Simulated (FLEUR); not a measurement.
Input of a FLEUR MaX-R8.1 (later development tree) run:

Contents of inp.xml:

```xml
<?xml version="1.0" encoding="UTF-8" standalone="no"?>
<fleurInput fleurInputVersion="0.39">
   <comment>
      MoRh                                                                                                
   </comment>
   <calculationSetup>
      <cutoffs Kmax="4.43" Gmax="13.7" GmaxXC="13.7" numbands="0"/>
      <scfLoop itmax="60" minDistance="0.00001" maxIterBroyd="15" imix="Anderson" alpha="0.05" precondParam="0.0" spinf="2.0" sdNocoIR="T"/>
      <coreElectrons ctail="T" frcor="F" kcrel="0" coretail_lmax="0"/>
      <xcFunctional name="PBEs" relativisticCorrections="F"/>
      <magnetism jspins="1"/>
      <soc l_soc="F" theta="0.0" phi="0.0" spav="F"/>
      <expertModes spex="0" secvar="F"/>
      <geometryOptimization l_f="F" forcealpha="1.0" forcemix="BFGS" epsdisp="0.00001" epsforce="0.00001"/>
      <ldaU l_linMix="F" mixParam="0.05" spinf="1.0"/>
   </calculationSetup>
   <cell>
      <bzIntegration valenceElectrons="31.0" mode="hist" fermiSmearingEnergy="0.00183747">
         <kPointListSelection listName="default-1"/>
         <!-- k-points included here -->
         <xi:include xmlns:xi="http://www.w3.org/2001/XInclude" href="kpts.xml"> </xi:include>
      </bzIntegration>
      <!-- symmetry operations included here -->
      <xi:include xmlns:xi="http://www.w3.org/2001/XInclude" href="sym.xml"> </xi:include>
      <bulkLattice scale="1.0">
         <bravaisMatrix>
            <row-1>    5.2826023093316676     0.0000000000000000     0.0000000000000000</row-1>
            <row-2>   -2.6413011546658338     4.5748677979459478     0.0000000000000000</row-2>
            <row-3>    0.0000000000000000     0.0000000000000000     8.3854083443379270</row-3>
         </bravaisMatrix>
      </bulkLattice>
   </cell>
   <atomSpecies>
      <species name="Rhodium (Rh)" element="Rh" atomicNumber="45">
         <mtSphere radius="2.21" gridPoints="793" logIncrement="0.016"/>
         <atomicCutoffs lmax="10" lnonsphr="10"/>
         <electronConfig flipSpins="F">
            <coreConfig>(1s1/2) (2s1/2) (2p1/2) (2p3/2) (3s1/2) (3p1/2) (3p3/2) (3d3/2) (3d5/2)</coreConfig>
            <valenceConfig>(4s1/2) (4p1/2) (4p3/2) (5s1/2) (4d3/2) (4d5/2)</valenceConfig>
            <stateOccupation state="(5s1/2)" spinUp="0.500000" spinDown="0.500000"/>
            <stateOccupation state="(4d3/2)" spinUp="1.600000" spinDown="1.600000"/>
            <stateOccupation state="(4d5/2)" spinUp="2.400000" spinDown="2.400000"/>
         </electronConfig>
         <energyParameters s="5" p="5" d="4" f="4"/>
         <lo type="SCLO" l="0" n="4" eDeriv="0"/>
         <lo type="SCLO" l="1" n="4" eDeriv="0"/>
         <lo type="SCLO" l="1" n="4" eDeriv="1"/>
         <lo type="SCLO" l="2" n="4" eDeriv="2"/>
         <lo type="SCLO" l="3" n="4" eDeriv="2"/>
      </species>
      <species name="Molybdenum (Mo)" element="Mo" atomicNumber="42">
         <mtSphere radius="2.21" gridPoints="793" logIncrement="0.016"/>
         <atomicCutoffs lmax="10" lnonsphr="10"/>
         <electronConfig flipSpins="F">
            <coreConfig>(1s1/2) (2s1/2) (2p1/2) (2p3/2) (3s1/2) (3p1/2) (3p3/2) (3d3/2) (3d5/2)</coreConfig>
            <valenceConfig>(4s1/2) (4p1/2) (4p3/2) (5s1/2) (4d3/2) (4d5/2)</valenceConfig>
            <stateOccupation state="(5s1/2)" spinUp="0.500000" spinDown="0.500000"/>
            <stateOccupation state="(4d3/2)" spinUp="1.000000" spinDown="1.000000"/>
            <stateOccupation state="(4d5/2)" spinUp="1.500000" spinDown="1.500000"/>
         </electronConfig>
         <energyParameters s="5" p="5" d="4" f="4"/>
         <lo type="SCLO" l="0" n="4" eDeriv="0"/>
         <lo type="SCLO" l="1" n="4" eDeriv="0"/>
         <lo type="SCLO" l="1" n="4" eDeriv="1"/>
         <lo type="SCLO" l="2" n="4" eDeriv="2"/>
         <lo type="SCLO" l="3" n="4" eDeriv="2"/>
      </species>
   </atomSpecies>
   <atomGroups>
      <atomGroup species="Rhodium (Rh)">
         <relPos label="                   1">1.000/3.000 -1.000/3.000 .0000000000</relPos>
         <force calculate="T" relaxXYZ="TTT"/>
      </atomGroup>
      <atomGroup species="Molybdenum (Mo)">
         <relPos label="                   2">.0000000000 .0000000000 1.000/2.000</relPos>
         <force calculate="T" relaxXYZ="TTT"/>
      </atomGroup>
   </atomGroups>
   <output dos="F" band="F" slice="F">
      <checks vchk="F" cdinf="F"/>
      <bandDOS minEnergy="-.5*Htr" maxEnergy="0.5*Htr" sigma="0.015" storeEVData="T"/>
      <vacuumDOS vacdos="F" integ="F" star="F" nstars="0" locx1="0.0" locy1="0.0" locx2="0.0" locy2="0.0" nstm="0" tworkf="0.0"/>
      <unfoldingBand unfoldBand="F" supercellX="1" supercellY="1" supercellZ="1"/>
      <plotting iplot="0" polar="F">
         <plot TwoD="T" vec1="  1.0  0.0  0.0" vec2="  0.0  1.0  0.0" vec3="  0.0  0.0  1.0" zero="  0.0  0.0  0.0" file="plot"/>
      </plotting>
      <chargeDensitySlicing numkpt="0" minEigenval="0.0" maxEigenval="0.0" nnne="0" pallst="F"/>
      <specialOutput eonly="F"/>
      <moessbauerParams electricFieldGradient="T" isomerShift="T" coreHyperfine="T" valenceHyperfine="T"/>
      <magneticCircularDichroism mcd="F" energyLo="-10.0" energyUp="0.0"/>
   </output>
  <!-- We include the file relax.xml here to enable relaxations (see documentation) -->
  <xi:include xmlns:xi="http://www.w3.org/2001/XInclude" href="relax.xml"> <xi:fallback/> </xi:include>
</fleurInput>
```

File crystal.txt:

```
MoRh
&input cartesian=F /
2.7954327564  0.0000000000  0.0000000000
-1.3977163782  2.4209157816  0.0000000000
0.0000000000  0.0000000000  4.4373670000
1.8897261246
1.0 1.0 1.0

2
45 0.3333333333  0.6666666667  0.0000000000
42 0.0000000000  0.0000000000  0.5000000000

&kpt div1=11 div2=11 div3=6 gamma=T /
```

Potentials or basis: all-electron, FLAPW.

Run with:

```sh
$ inpgen -f crystal.txt -profile fastHighL
$ # inp.xml edited to the form shown
$ fleur_MPI
```

(1) Estimate the band gap on the k mesh.

Answers

(1) none (metal or under the smearing width).

The PBEsol single point behind this (2 atoms in its input) took 2.2 min (wall time) on one thread of Intel Xeon Platinum 8488C (Sapphire Rapids). Launch command: `inpgen -f crystal.txt -profile fastHighL; fleur_MPI`. The host was shared, so the time is rough.
